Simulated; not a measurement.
## Where the states of MnRh lie

```yaml
crystal:
  lattice:
    - [2.77893, 0.00000, 0.00000]
    - [0.00000, 2.77893, 0.00000]
    - [0.00000, 0.00000, 3.56000]
  atoms:
    - { symbol: Mn, position: [0.00000, 0.00000, 0.00000] }
    - { symbol: Rh, position: [0.50000, 0.50000, 0.50000] }
```

The geometry is COD entry 1538826, unchecked; take it as a test cell.

The magnetic state is the one reached from the start moments; no search over orders was made, so it needn't be the ground state.

The calculation used DFT, PBE, all-electron LAPW, scalar-relativistic.

Sampling and basis: a Γ-centred 12×12×9 k mesh, Fermi–Dirac smearing of 0.05 eV, basis error target 0.5 meV/atom, spin-polarised from start moments Mn1 4 μB, ending with a cell moment of 3.43 μB.

States per eV and cell, averaged over 0.4 eV, from -5.8 to 4.0 eV, with energies (bin centres) from the Fermi level; empty bins are left out. The partial columns, the largest 4 alone, are projections on Löwdin-orthogonalised atomic shells (those that the program's projection atoms carry: the occupied ones and, for some elements, an empty d or f shell; other empty shells have no column), summed over atoms of an element and both spins. Weights on diffuse s and p shells depend on that basis and aren't pure angular character.

```
E (eV)  spin-up  spin-down  Rh 4d  Mn 3d  Rh 5s  Mn 4s
  -5.7     0.31       0.16   0.09   0.03   0.16   0.16
  -5.3     0.83       0.24   0.42   0.17   0.21   0.26
  -4.9     1.49       0.68   1.09   0.47   0.27   0.31
  -4.5     1.73       1.14   1.65   0.74   0.23   0.21
  -4.1     1.60       1.21   1.72   0.80   0.13   0.13
  -3.7     1.36       1.95   2.26   0.83   0.13   0.04
  -3.3     1.55       1.25   1.73   0.92   0.07   0.04
  -2.9     2.00       1.23   1.79   1.20   0.10   0.07
  -2.5     2.34       1.26   1.77   1.56   0.11   0.09
  -2.1     1.74       1.31   1.59   1.26   0.08   0.06
  -1.7     2.31       1.79   2.04   1.80   0.11   0.06
  -1.3     1.62       1.03   1.37   1.06   0.07   0.07
  -0.9     2.04       0.74   1.36   1.19   0.08   0.08
  -0.5     1.92       0.88   1.23   1.29   0.06   0.11
  -0.1     1.33       0.84   0.94   1.00   0.04   0.08
   0.3     1.56       1.15   1.08   1.43   0.05   0.08
   0.7     0.46       1.31   0.38   1.19   0.05   0.09
   1.1     0.27       1.33   0.42   1.01   0.05   0.06
   1.5     0.24       2.32   0.46   1.86   0.07   0.07
   1.9     0.23       1.86   0.32   1.55   0.07   0.06
   2.3     0.24       2.00   0.37   1.61   0.10   0.06
   2.7     0.30       0.92   0.20   0.68   0.15   0.07
   3.1     0.30       0.34   0.10   0.20   0.12   0.07
   3.5     0.27       0.30   0.07   0.15   0.10   0.08
   3.9     0.26       0.36   0.06   0.17   0.09   0.10
```

Problem. Where is the centre of the filled Rh 4d states between -14 eV and the top of the filled states?

Solution. -2.70 eV from the Fermi level.

Cost: the run behind this (2 atoms in its input) took 2.1 min (wall time) on one thread (processor not recorded). The program was a development build.
